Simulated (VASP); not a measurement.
Crystal: K3CoF6.

```
K Co F
1.0
     0.00000    4.27667    4.27667
     4.27667    0.00000    4.27667
     4.27667    4.27667    0.00000
K Co F
3 1 6
Direct
  0.25000 0.25000 0.25000
  0.75000 0.75000 0.75000
  0.50000 0.50000 0.50000
  0.00000 0.00000 0.00000
  0.78501 0.21499 0.21499
  0.21499 0.78501 0.78501
  0.21499 0.78501 0.21499
  0.78501 0.21499 0.78501
  0.21499 0.21499 0.78501
  0.78501 0.78501 0.21499
```

The cell comes from a database or a generator and needn't be the stable form of this composition.

| Item | Value |
| --- | --- |
| Program | VASP 6.6.1 |
| Task | relaxation of cell and atoms |
| Functional | PBE |
| Potentials or basis | VASP PAW PBE potentials, release 64 (K_sv, Co, F) |
| Cutoff | 600 eV |
| k mesh | 4 × 4 × 4 |
| Occupations | gaussian, width 0.1 eV |
| Spin | no spin polarisation |

At the start: pressure 3.1 GPa; volume 15.64 Å³/atom.

Q: How do energy, volume and symmetry change on relaxing?

A: Over 5 steps the energy falls by 7.7 meV/atom and the volume is 16.55 Å³/atom (+5.8 %); space group Fm-3m (No. 225, to 0.05 Å).

The path:
```
step  energy change (eV)  largest force (eV/Å)  pressure (GPa)  volume (Å³)
   1              0.0000                0.2552            3.11       156.44
   2             -0.0568                0.3333           -0.17       163.41
   3             -0.0599                0.2319            0.39       162.07
   4             -0.0728                0.1171            0.19       163.75
   5             -0.0774                0.0031            0.02       165.49
```

Final structure:
```
CELL_PARAMETERS angstrom
0.00000 4.35756 4.35756
4.35756 0.00000 4.35756
4.35756 4.35756 0.00000
ATOMIC_POSITIONS crystal
K 0.25000 0.25000 0.25000
K 0.75000 0.75000 0.75000
K 0.50000 0.50000 0.50000
Co 0.00000 0.00000 0.00000
F 0.78602 0.21398 0.21398
F 0.21398 0.78602 0.78602
F 0.21398 0.78602 0.21398
F 0.78602 0.21398 0.78602
F 0.21398 0.21398 0.78602
F 0.78602 0.78602 0.21398
```

Cost: the PBE cell relaxation behind this (10 atoms in its input) took 7.1 min of wall time on one MPI rank of AMD EPYC 7R13 (Zen 3). Command: `mpirun -np 1 vasp_std > vasp.out`. The host was shared, so the time is rough.
